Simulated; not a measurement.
# FeAgO2 (C2/m): equation of state

The task here is to estimate one member of a computed series from the others.

Computed with an electronic-structure code (DFT PBE, scalar-relativistic, plane waves, PAW, unless a step's input says otherwise).

**The structure to begin with**

It takes space group C2/m (No. 12, monoclinic). The conventional cell has a = 5.381 Å, b = 3.019 Å, c = 6.487 Å, α = 90.00°, β = 106.06°, γ = 90.00°. Around Fe (site symmetry 2/m) lie 6 O at 2.02 to 2.07 Å. Ag (site symmetry 2/m) has 2 O at 2.10 Å as nearest neighbours. O (site symmetry m) has 3 Fe at 2.02 to 2.07 Å and 1 Ag at 2.10 Å as nearest neighbours.

Cell or atoms stand a little off a more symmetric structure (R-3m at a tolerance of 0.3 Å), so results at this geometry aren't those of that ideal crystal.

Coordinates:

```cif
data_structure
_symmetry_space_group_name_H-M 'P 1'
_symmetry_Int_Tables_number 1
_cell_length_a 5.3812
_cell_length_b 3.0191
_cell_length_c 6.4866
_cell_angle_alpha 90.000
_cell_angle_beta 106.063
_cell_angle_gamma 90.000
_cell_volume 101.27
loop_
_atom_site_label
_atom_site_type_symbol
_atom_site_fract_x
_atom_site_fract_y
_atom_site_fract_z
_atom_site_occupancy
Fe1 Fe 0.50000 0.00000 0.50000 1
Ag1 Ag 0.00000 0.00000 0.00000 1
O1 O 0.10967 0.00000 0.33713 1
O2 O 0.89033 0.00000 0.66287 1
Fe2 Fe 0.00000 0.50000 0.50000 1
Ag2 Ag 0.50000 0.50000 0.00000 1
O3 O 0.60968 0.50000 0.33713 1
O4 O 0.39032 0.50000 0.66287 1
```

This cell comes from an earlier session at PBE: 12.659 Å³/atom at -0.01 GPa, on a 8×12×6 mesh. The large moments point both ways and cancel.

Volume factors to run: 0.980, 1.020, 0.960, 1.040.

The first run:

input.yaml

```yaml
crystal:
  lattice:
    - [-4.6289960897, -2.6725521385, -0.0004586348]
    - [1.4994091338, -2.597052801, 0.0]
    - [1.5434690552, 0.8911222745, 6.1917009935]
  atoms:
    - { symbol: Fe, position: [0.5, 0.0, 1.5], spin: 3.93 }
    - { symbol: Ag, position: [0.0, 0.0, 0.0] }
    - { symbol: O, position: [0.1096701596, 0.0, 0.3371314511] }
    - { symbol: O, position: [0.8903298404, 0.0, 2.6628685489] }
    - { symbol: Fe, position: [1.0, 0.5, 1.5], spin: -3.93 }
    - { symbol: Ag, position: [0.5, 0.5, 0.0] }
    - { symbol: O, position: [0.6096761617, 0.5, 0.3371307404] }
    - { symbol: O, position: [1.3903238383, 0.5, 2.6628692596] }
basis:
  ecutwfc: 420
  ecutrho_ratio: 4
kpoints:
  mp_grid: { grid: [8, 12, 6] }
hamiltonian:
  xc: pbe
scf:
  occupations: { method: gaussian, width: 0.05 }
output:
  forces: true
  stress: true
  eigenvalues: true
  populations: true
magnetization:
  spin_polarized: true
relax:
  f_tol: 0.01
  max_steps: 40
  cell: { stress_tol: 0.1, fix: [volume] }
```

Started as:

```console
> dft run input.yaml --threads 4 --pin off --max-ram 10240MiB --backend cpu --events-out ev --progress --plain --runs-dir out
```

Steps of the session up to this table: Volume × 0.980; At 1.020 of the relaxed volume; Scaling the volume by 0.960; Volume × 1.040.

One table of the session follows, with a row left open; its other results are not shown here.

It belongs to the step «Energy and pressure against volume». 

| volume (Å³/atom) | energy (meV/atom) | pressure (GPa) | moment of atom 1 (μB) |
| --- | --- | --- | --- |
| 12.152 | 7.66 | 4.95 | 3.46 |
| 12.406 | ? | ? | ? |
| 12.659 | 0.00 | -0.01 | 3.57 |
| 12.912 | 1.75 | -2.23 | 3.60 |
| 13.165 | 6.89 | -4.30 | 3.63 |

**Question.** Estimate the row for volume (Å³/atom) = 12.406.

Worked estimate for «energy (meV/atom)». A straight line through the neighbours (12.152, 7.66) and (12.659, 0.00) gives 7.66 + (0.00 − 7.66) × (12.406 − 12.152) / (12.659 − 12.152) = 3.82; a parabola fitted to 3 rows on both sides gives 1.96.

The run gave: energy (meV/atom): 1.89; pressure (GPa): 2.40; moment of atom 1 (μB): 3.52. In «energy (meV/atom)» the line misses by +1.93 and the parabola by +0.07.

Caveats from the session: Warnings in the runs' records: anti translation declined, stability check not made.

Time and hardware: 5 of the runs behind this (inputs of 8 atoms) needed 1.9 to 3.9 min of wall time each (median 2.4 min), on 4 threads of Arm Neoverse V2. The hosts were shared with other jobs. The program was a development build.
